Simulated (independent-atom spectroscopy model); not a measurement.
Calculated for a thin film: kinematic factor at the mean atomic weight, Rutherford cross section in the laboratory frame with L'Ecuyer screening, area = atoms × cross section. Energy loss, isotope splitting and nuclear resonances are left out, resolution is ideal, and atoms about as light as the ion give no peak. Conditions: 2.3 MeV ⁴He ions, scattering angle 120°.

Q: Which composition gives this spectrum?

| energy (keV) | relative intensity |
| --- | --- |
| 1578 | 19.1 |
| 2029 | 100.0 |
| 2107 | 29.6 |

In this model the signal per atom, relative to the largest, is 0.0809 for the peak at 1578, 0.564 for the peak at 2029, 1.00 for the peak at 2107.

A. Ba₂Mo₇S₉
B. Ba₂Mo₈S₉
C. BaMo₆S₈
D. Ba₂Mo₈S₇

A: C. Assignments: 1578 S, 2029 Mo, 2107 Ba. Intensity over signal per atom gives S 19.1/0.0809 ≈ 240, Mo 100.0/0.564 ≈ 180, Ba 29.6/1.00 ≈ 30, in the ratio 8 : 6 : 1.
